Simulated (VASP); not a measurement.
Crystal: BaO.

```
Ba O
1.0
     3.81863    0.00000    0.00000
    -1.90932    3.30703    0.00000
     0.00000    0.00000    6.65420
Ba O
2 2
Direct
  0.33333 0.66667 0.25000
  0.66667 0.33333 0.75000
  0.00000 0.00000 0.50000
  0.00000 0.00000 0.00000
```

The cell comes from a database or a generator and needn't be the stable form of this composition.

| Property | Result |
| --- | --- |
| Program | VASP 6.6.1 |
| Task | relaxation of cell and atoms |
| Functional | LDA |
| Potentials or basis | VASP PAW LDA potentials, release 64 (Ba_sv, O) |
| Cutoff | 600 eV |
| k mesh | 9 × 9 × 4 |
| Occupations | gaussian, width 0.02 eV |
| Spin | no spin polarisation |

At the start: pressure -4.5 GPa; volume 21.01 Å³/atom.

How do energy, volume and symmetry change on relaxing?

Over 5 steps the energy falls by 18.5 meV/atom and the volume is 19.75 Å³/atom (-6.0 %); space group P6_3/mmc (No. 194, to 0.05 Å).

Step by step:
| step | energy change (eV) | largest force (eV/Å) | pressure (GPa) | volume (Å³) |
| --- | --- | --- | --- | --- |
| 1 | 0.0000 | 0.0000 | -4.47 | 84.03 |
| 2 | -0.0612 | 0.0000 | 2.16 | 77.10 |
| 3 | -0.0740 | 0.0000 | -0.01 | 79.03 |
| 4 | -0.0742 | 0.0000 | 0.00 | 79.01 |
| 5 | -0.0742 | 0.0000 | 0.01 | 79.00 |

Final structure:
```xyz
4
Lattice="3.7407 0.0000 0.0000 -1.8703 3.2395 0.0000 0.0000 0.0000 6.5194" Properties=species:S:1:pos:R:3 pbc="T T T"
Ba    0.0000    2.1597    1.6299
Ba    1.8703    1.0798    4.8896
O     0.0000    0.0000    3.2597
O     0.0000    0.0000    6.5194
```

Timing: the LDA cell relaxation behind this (4 atoms in its input) took 4.4 min on one MPI rank of Intel Xeon Platinum 8259CL (Skylake/Cascade Lake). The command was `mpirun -np 1 vasp_std > vasp.out`. The host was shared with other jobs, which can slow a run.
